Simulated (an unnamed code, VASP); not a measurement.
# Fe: VASP beside the unnamed code

```xyz
2
Lattice="2.4154 0.0000 0.0000 1.2013 2.3587 0.0000 0.0073 -0.0002 4.2731" Properties=species:S:1:pos:R:3 pbc="T T T"
Fe    3.0155    1.8173    3.2048
Fe    0.6084    0.5412    1.0683
```

This isn't the form of Fe at room conditions, which is bcc.

Alike in both runs: task single point; functional PBE; k mesh 6 × 6 × 4; occupations gaussian, width 0.1 eV; collinear spin.

```csv
,VASP,unnamed code
version,VASP 6.6.1,unnamed code
potentials or method,"VASP PAW PBE potentials, release 64 (Fe)","scalar-relativistic, plane waves, PAW"
plane-wave cutoff (eV),520,420
valence electrons in the cell,16,32
```

|  | VASP | unnamed code | unnamed code less VASP |
| --- | --- | --- | --- |
| gap on the k mesh at the Fermi level (eV) | none | none | - |
| pressure (GPa) | -2.7 | -2.8 | -0.13 |
| largest component of the traceless stress (GPa) | 1.22 | 1.22 | +0.004 |
| rms of the force components (eV/Å) | 0.029 | 0.029 | 0.0000 |
| net moment per atom (μB) | 2.56 | 2.54 | -0.014 |
| size of the moment on the site where the two differ most (μB) | 2.55 | 2.56 | +0.008 |

Site moments also hang on the region over which each program counts them. Atom by atom the forces differ by 0.001 eV/Å (rms over components). A gap of «none» marks a metal or a gap that the smearing closes. The two sets of potentials don't hold the same shells in valence.

Caveats: the k mesh is coarse (spacing up to 0.49 Å⁻¹), so the values aren't converged.

Time and hardware:

- unnamed code: 11 s of wall time on 1 thread (processor not recorded), started by `dft run input.yaml --threads 1 --pin off --max-ram 1331MiB --backend cpu --events-out ev --progress --plain --runs-dir out`.

Each time is that of a single run on a shared host, so it is rough. A time includes anything else that the run computed. The unnamed code was a development build.
